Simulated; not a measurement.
Input of a run:

input.yaml

```yaml
crystal:
  lattice:
    - [0.0, 2.325, 2.325]
    - [2.325, 0.0, 2.325]
    - [2.325, 2.325, 0.0]
  atoms:
    - { symbol: Zr, position: [0.0, 0.0, 0.0] }
    - { symbol: B, position: [0.5, 0.5, 0.5] }
kpoints:
  mp_grid: { grid: [10, 10, 10] }
  band_path:
    path:
      - [0.0, 0.0, 0.0]
      - [0.5, 0.0, 0.5]
      - [0.5, 0.25, 0.75]
      - [0.375, 0.375, 0.75]
      - [0.0, 0.0, 0.0]
      - [0.5, 0.5, 0.5]
      - [0.625, 0.25, 0.625]
      - [0.5, 0.25, 0.75]
    npoints: 10
scf:
  occupations: { method: fermi_dirac, width: 0.05 }
hamiltonian:
  xc: r2scan
  pseudopotentials: { kind: all_electron, lapw: { basis_error: 0.001 } }
output:
  forces: true
  stress: true
  eigenvalues: true
```

Potentials or basis: all-electron LAPW, scalar-relativistic.

Run with:

```console
$ dft run input.yaml --threads 1 --pin off --max-ram 3072MiB --backend cpu --events-out ev --progress --plain --runs-dir out
```

Task: What does it give for the band gap along the path?

Result: None (metal or under the smearing width).

Task: Estimate the pressure.

Result: 36.5 GPa.

Levels at the corners of the path, in eV from the Fermi level:
| point | band 14 | band 15 | band 16 | band 17 | band 18 | band 19 | band 20 | band 21 | band 22 |
| --- | --- | --- | --- | --- | --- | --- | --- | --- | --- |
| Γ | -25.43 | -8.92 | 2.18 | 2.18 | 2.18 | 3.87 | 3.87 | 4.00 | 4.00 |
| X | -25.78 | -7.04 | -1.08 | -0.42 | 2.65 | 2.65 | 5.68 | 7.37 | 7.37 |
| W | -25.79 | -6.01 | -1.04 | -1.04 | -1.04 | 5.54 | 5.54 | 7.39 | 8.80 |
| K | -25.69 | -6.17 | -1.82 | -0.82 | 0.25 | 3.44 | 6.47 | 7.74 | 9.66 |
| Γ | -25.43 | -8.92 | 2.18 | 2.18 | 2.18 | 3.87 | 3.87 | 4.00 | 4.00 |
| L | -25.52 | -4.39 | -4.05 | -1.50 | -1.50 | 6.17 | 6.17 | 7.87 | 8.58 |
| U | -25.69 | -6.17 | -1.82 | -0.82 | 0.25 | 3.44 | 6.47 | 7.74 | 9.66 |
| W | -25.79 | -6.01 | -1.04 | -1.04 | -1.04 | 5.54 | 5.54 | 7.39 | 8.80 |

Caveat: the pressure on the cell as given is tens of GPa.

Timing: the r2SCAN band structure behind this (2 atoms in its input) needed 13 s of wall time on one thread of Arm Neoverse V1, with a peak memory of 0.32 GiB. The host was shared, so the time is rough. The program was a development build.
